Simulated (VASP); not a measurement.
# Al2O3 (P1) in VASP: reference runs

Reference runs on Al2O3: the cell as given.

Program: VASP 6.6.1. These are calculated values, not measurements. Logs are shortened: lines on timing, memory, paths and dates and some standing lists are left out, and cuts for length are marked.

## 1. The cell of the first run

The typed cell holds 10 atoms: a = 5.281 Å, b = 5.281 Å, c = 5.146 Å, α = 110.92°, β = 110.92°, γ = 65.83°.

The cell comes from a database or a generator and needn't be the stable form of this composition.

## 2. Single point, PBE (all atoms moved at random, sigma 0.1 Å a component)

INCAR reads:

```
SYSTEM = Al2O3
  ALGO = Normal
  EDIFF = 1E-7
  ENCUT = 520
  GGA = PE
  ISIF = 2
  ISMEAR = -1
  LASPH = .TRUE.
  LCHARG = .FALSE.
  LREAL = .FALSE.
  LWAVE = .FALSE.
  NBANDS = 35
  NELM = 80
  PREC = Accurate
  SIGMA = 0.05
```

KPOINTS reads:

```
k-points
0
G
  6 6 6
  0 0 0
```

POSCAR reads:

```
Al2O3
1.0
    4.4334771800     -2.8698963200      0.0000000000
    4.4334771800      2.8698963200      0.0000000000
   -2.1885524400      0.0000000000      4.6578565700
Al O
4 6
Direct
    0.0565621900      0.2888066900      0.5892066500
    0.9014760500      0.7447198900      0.4286316700
    0.2258088300      0.0669737800      0.0383655800
    0.7567801400      0.9392223800      0.9454362600
    0.1661298500      0.4322271600      0.3494402100
    0.0769011200      0.9587271300      0.2725494700
    0.5675745600      0.8076787000      0.1510351000
    0.8487417800      0.5756788100      0.6217945900
    0.9743255700      0.0316388100      0.7594883800
    0.4256999200      0.1543266500      0.8440521000
```

Potentials or basis: VASP PAW PBE potentials, release 64 (Al, O).

The run is started by

```
$ cat potpaw_PBE.64/Al/POTCAR potpaw_PBE.64/O/POTCAR > POTCAR
$ mpirun -np 1 vasp_std > vasp.out
```

OUTCAR:

```text
SYSTEM = Al2O3
   EDIFF = 1E-7
   ENCUT = 520
   GGA = PE
   ISIF = 2
   ISMEAR = -1
   LASPH = .TRUE.
   LREAL = .FALSE.
   NELM = 80
   PREC = Accurate

 ion  position               nearest neighbor table
   1  0.057  0.289  0.589-   8 1.45   6 1.91  10 1.93   5 1.99   9 2.10   2 2.54   3 2.67   3 2.96
                             2 3.06   4 3.28   4 3.34
   2  0.901  0.745  0.429-   5 1.70   8 1.70   7 1.82   9 1.87   6 2.19   1 2.54   4 2.75   4 2.77
                             1 3.06   3 3.23
   3  0.226  0.067  0.038-   9 1.58   7 1.81  10 1.95   6 1.98   5 2.01   4 2.67   1 2.67   4 2.78
                             1 2.96   2 3.23
   4  0.757  0.939  0.945-  10 1.66   6 1.92   9 2.01   8 2.06   7 2.11   3 2.67   2 2.75   2 2.77
                             3 2.78   1 3.28   1 3.34
   5  0.166  0.432  0.349-   2 1.70   1 1.99   3 2.01
   6  0.077  0.959  0.273-   1 1.91   4 1.92   3 1.98   2 2.19
   7  0.568  0.808  0.151-   3 1.81   2 1.82   4 2.11
   8  0.849  0.576  0.622-   1 1.45   2 1.70   4 2.06
   9  0.974  0.032  0.759-   3 1.58   2 1.87   4 2.01   1 2.10
  10  0.426  0.154  0.844-   4 1.66   1 1.93   3 1.95

  LATTYP: Found a base centered monoclinic cell.
 ALAT       =     8.8669543600
 B/A-ratio  =     0.6473240311
 C/A-ratio  =     0.5804017455
 COS(beta)  =    -0.4252592552

  Lattice vectors:

 A1 = (   4.4334771800,  -2.8698963200,   0.0000000000)
 A2 = (   4.4334771800,   2.8698963200,   0.0000000000)
 A3 = (  -2.1885524400,   0.0000000000,   4.6578565700)

Analysis of symmetry for initial positions (statically):
=====================================================================
 Subroutine PRICEL returns:
 Original cell was already a primitive cell.

 Routine SETGRP: Setting up the symmetry group for a
 base centered monoclinic supercell.

 Subroutine GETGRP returns: Found  1 space group operations
 (whereof  1 operations were pure point group operations)
 out of a pool of  4 trial point group operations.

The static configuration has the point symmetry C_1 .

Analysis of symmetry for dynamics (positions and initial velocities):
=====================================================================
 Subroutine PRICEL returns:
 Original cell was already a primitive cell.

 Routine SETGRP: Setting up the symmetry group for a
 base centered monoclinic supercell.

 Subroutine GETGRP returns: Found  1 space group operations
 (whereof  1 operations were pure point group operations)
 out of a pool of  4 trial point group operations.

The dynamic configuration has the point symmetry C_1 .

 Subroutine INISYM returns: Found  1 space group operations
 (whereof  1 operations are pure point group operations),
 and found     1 'primitive' translations

----------------------------------------------------------------------------------------

                                     Primitive cell

  volume of cell :     118.5296

  direct lattice vectors                    reciprocal lattice vectors
     4.433477180 -2.869896320  0.000000000     0.112778296 -0.174222322  0.052990299
     4.433477180  2.869896320  0.000000000     0.112778296  0.174222322  0.052990299
    -2.188552440  0.000000000  4.657856570     0.000000000  0.000000000  0.214691025

  length of vectors
     5.281290069  5.281290069  5.146395788     0.214196950  0.214196950  0.214691025

  position of ions in fractional coordinates (direct lattice)
     0.056562190  0.288806690  0.589206650
     0.901476050  0.744719890  0.428631670
     0.225808830  0.066973780  0.038365580
     0.756780140  0.939222380  0.945436260
     0.166129850  0.432227160  0.349440210
     0.076901120  0.958727130  0.272549470
     0.567574560  0.807678700  0.151035100
     0.848741780  0.575678810  0.621794590
     0.974325570  0.031638810  0.759488380
     0.425699920  0.154326650  0.844052100

  ion indices of the primitive-cell ions
   primitive index   ion index
                 1           1
                 2           2
                 3           3
                 4           4
                 5           5
                 6           6
                 7           7
                 8           8
                 9           9
                10          10

----------------------------------------------------------------------------------------

 KPOINTS: k-points

Automatic generation of k-mesh.
 Grid dimensions read from file:
 generate k-points for:    6    6    6

 Generating k-lattice:

  Cartesian coordinates                     Fractional coordinates (reciprocal lattice)
     0.018796383 -0.029037054  0.008831717     0.166666667  0.000000000 -0.000000000
     0.018796383  0.029037054  0.008831717     0.000000000  0.166666667 -0.000000000
     0.000000000  0.000000000  0.035781837     0.000000000  0.000000000  0.166666667

  Length of vectors
     0.035699492  0.035699492  0.035781837

  Shift w.r.t. Gamma in fractional coordinates (k-lattice)
     0.000000000  0.000000000  0.000000000

 Subroutine IBZKPT returns following result:
 ===========================================

 Found    112 irreducible k-points:

 Following reciprocal coordinates:
            Coordinates               Weight
  0.000000  0.000000  0.000000      1.000000
  0.166667 -0.000000  0.000000      2.000000
  0.000000 -0.166667  0.000000      2.000000
  0.333333  0.000000  0.000000      2.000000
  0.000000 -0.333333 -0.000000      2.000000
  0.500000 -0.000000  0.000000      1.000000
[... 16 lines left out ...]
  0.000000 -0.166667 -0.166667      2.000000
  0.333333  0.000000  0.166667      2.000000
 [... further k-points ...]
   k-points           NKPTS =    112   k-points in BZ     NKDIM =    112   number of bands    NBANDS=     35
   number of dos      NEDOS =    301   number of ions     NIONS =     10
   total plane-waves  NPLWV =  64000
   dimension x,y,z NGX =    40 NGY =   40 NGZ =   40
   dimension x,y,z NGXF=    80 NGYF=   80 NGZF=   80
   ions per type =               4   6
   NGX,Y,Z   is equivalent  to a cutoff of  12.59, 12.59, 12.92 a.u.
   NGXF,Y,Z  is equivalent  to a cutoff of  25.18, 25.18, 25.84 a.u.
 SYSTEM =  Al2O3
   PREC   = accura    normal or accurate (medium, high low for compatibility)
   ISTART =      0    job   : 0-new  1-cont  2-samecut
   ICHARG =      2    charge: 1-file 2-atom 10-const
   ISPIN  =      1    spin polarized calculation?
   LNONCOLLINEAR =      F non collinear calculations
   LSORBIT =      F    spin-orbit coupling
   LASPH  =      T    aspherical Exc in radial PAW
   ENCUT  =  520.0 eV  38.22 Ry    6.18 a.u.   9.82  9.82  9.57*2*pi/ulx,y,z
   NELM   =     80;   NELMIN=  2; NELMDL= -5     # of ELM steps
   EDIFF  = 0.1E-06   stopping-criterion for ELM
   LREAL  =      F    real-space projection
   EDIFFG = 0.1E-05   stopping-criterion for IOM
   NSW    =      0    number of steps for IOM
   IBRION =     -1    ionic relax: 0-MD 1-quasi-New 2-CG
   NFREE  =      0    steps in history (QN), initial steepest desc. (CG)
   ISIF   =      2    stress and relaxation
   ISYM   =      2    0-nonsym 1-usesym 2-fastsym
   POTIM  = 0.5000    time-step for ionic-motion
   TEBEG  =    0.0;   TEEND  =   0.0 temperature during run
   PSTRESS=    0.0 pullay stress
   NELECT =      48.0000    total number of electrons
   NUPDOWN=      -1.0000    fix difference up-down
   EMIN   =  10.00;   EMAX   =-10.00  energy-range for DOS
   EFERMI =   0.00;   METHOD = LEGACY
   ISMEAR =    -1;   SIGMA  =   0.05  broadening in eV -4-tet -1-fermi 0-gaus
   EFERMI_NEDOS =   21; number of points for ismear=-14 and -15
   IALGO  =     38    algorithm
   IMIX   =      4    mixing-type and parameters
     AMIX     =   0.40;   BMIX     =  1.00
     AMIX_MAG =   1.60;   BMIX_MAG =  1.00
  volume/ion in A,a.u.               =      11.85        79.99
  Fermi-wavevector in a.u.,A,eV,Ry     =   1.211192  2.288821 19.959556  1.466986
  Thomas-Fermi vector in A             =   2.346715
   LORBIT       =      0    0 simple, 1 ext, 2 COOP (PROOUT), +10 PAW based schemes
   GGA     = PE    functional components
   LHFCALC =     F    Hartree Fock is set to
   AEXX    =    0.0000 exact exchange contribution
   IVDW    =     0    specifies the selected vdW correction
   LEPSILON=     F    determine dielectric tensor
   LRPA    =     F    only Hartree local field effects (RPA)
 non-spin polarized calculation
  energy-cutoff  :      520.00
  volume of cell :      118.53
 maximum number of plane-waves:      3221
   NGX = 19   NGY = 19   NGZ = 19

 number of electron      48.0000001 magnetization

 Free energy of the ion-electron system (eV)
  ---------------------------------------------------
  ext. energy  EPLUGINS =         0.00000000
  ---------------------------------------------------
  free energy    TOTEN  =       -69.20807793 eV

  energy without entropy =      -69.20807793  energy(sigma->0) =      -69.20807793

 E-fermi :   4.2213     XC(G=0):  -9.5833

 val. band max:        3.0914942433   @ k =   0.0000   0.0000   0.0000
 cond. band min:       6.6333978373   @ k =   0.0000   0.0000   0.0000
 fundamental gap:      3.5419035940
 Fermi energy:         4.2213100446

 k-point     1 :       0.0000    0.0000    0.0000
  band No.  band energies     occupation
      1     -16.7562      2.00000
      2     -15.5738      2.00000
      3     -14.5715      2.00000
      4     -14.1644      2.00000
      5     -13.3288      2.00000
      6     -12.9537      2.00000
[... 27 lines left out ...]
     34      14.3822      0.00000
     35      14.5404      0.00000

 k-point     2 :       0.1667   -0.0000    0.0000
  band No.  band energies     occupation
      1     -16.7319      2.00000
      2     -15.5776      2.00000
      3     -14.5592      2.00000
      4     -14.2132      2.00000
      5     -13.3455      2.00000
      6     -12.9508      2.00000
[... 828 lines left out ...]
 k-point    24 :       0.3333    0.0000    0.1667
  band No.  band energies     occupation
      1     -16.6372      2.00000
      2     -15.6010      2.00000
      3     -14.5180      2.00000
      4     -14.3966      2.00000
      5     -13.3686      2.00000
      6     -12.9504      2.00000
[... 27 lines left out ...]
     34      14.0937      0.00000
     35      14.6023      0.00000

 [... further k-points ...]

------------------------ aborting loop because EDIFF is reached ----------------------------------------

  FORCE on cell =-STRESS in cart. coord.  units (eV):
  Direction    XX          YY          ZZ          XY          YZ          ZX
  --------------------------------------------------------------------------------------
  -------------------------------------------------------------------------------------
  Total        1.7232078     21.1003462      3.3497890      2.6984654     -1.7314896     -2.0632642
  in kB       23.2927865    285.2156628     45.2794599     36.4754490    -23.4047325    -27.8893659
  external PRESSURE =     117.9293031 kB  Pullay stress =       0.0000000 kB

 VOLUME and BASIS-vectors are now :
 -----------------------------------------------------------------------------
  energy-cutoff  :      520.00
  volume of cell :      118.53
      direct lattice vectors                 reciprocal lattice vectors
     4.433477180 -2.869896320  0.000000000     0.112778296 -0.174222322  0.052990299
     4.433477180  2.869896320  0.000000000     0.112778296  0.174222322  0.052990299
    -2.188552440  0.000000000  4.657856570     0.000000000  0.000000000  0.214691025

 POSITION                                       TOTAL-FORCE (eV/Angst)
 -----------------------------------------------------------------------------------
      0.24168      0.66652      2.74444        -1.048691    -15.230402     -2.584565
      6.36029     -0.44987      1.99650         2.047174      1.347987     -2.454897
      1.21408     -0.45584      0.17870         3.984252     -3.002674      8.006456
      5.45005      0.52359      4.40371        -1.340101     -2.078048      0.352465
      1.88803      0.76367      1.62764        -0.792360     -3.096544     -2.131074
      3.99495      2.53075      1.26950        -1.511432      2.318652     -1.235930
      5.76661      0.68907      0.70350         2.630532     -0.982922      0.030909
      4.95431     -0.78366      2.89623        -0.112043     14.319350      5.740276
      2.79774     -2.70541      3.53759        -2.699206      2.881508     -4.671574
      0.72428     -0.77881      3.93147        -1.158125      3.523094     -1.052064
 -----------------------------------------------------------------------------------
    total drift:                               -0.000166      0.001023      0.000564

  FREE ENERGIE OF THE ION-ELECTRON SYSTEM (eV)
  ---------------------------------------------------
  free  energy   TOTEN  =       -69.2080779297 eV

  energy  without entropy=      -69.2080779297  energy(sigma->0) =      -69.20807793
```

Wall time 4.9 min (1 thread of Intel Xeon Platinum 8488C (Sapphire Rapids), shared host); peak memory 0.45 GiB.

What came out:

```
Free energy            : -69.2081 eV
Pressure               : 11.8 GPa
Largest force          : 15.484 eV/Å
Band gap on the k mesh : 3.54 eV, direct
```

Forces in eV/Å, atoms in the order of the input:
```
Al   -1.049 -15.230  -2.585
Al    2.047   1.348  -2.455
Al    3.984  -3.003   8.006
Al   -1.340  -2.078   0.352
O    -0.792  -3.097  -2.131
O    -1.511   2.319  -1.236
O     2.631  -0.983   0.031
O    -0.112  14.319   5.740
O    -2.699   2.882  -4.672
O    -1.158   3.523  -1.052
```

Caveat: forces of over 1 eV/Å show positions far from the minimum, so gaps and moduli don't describe the material at rest. A k mesh can miss the band edges.
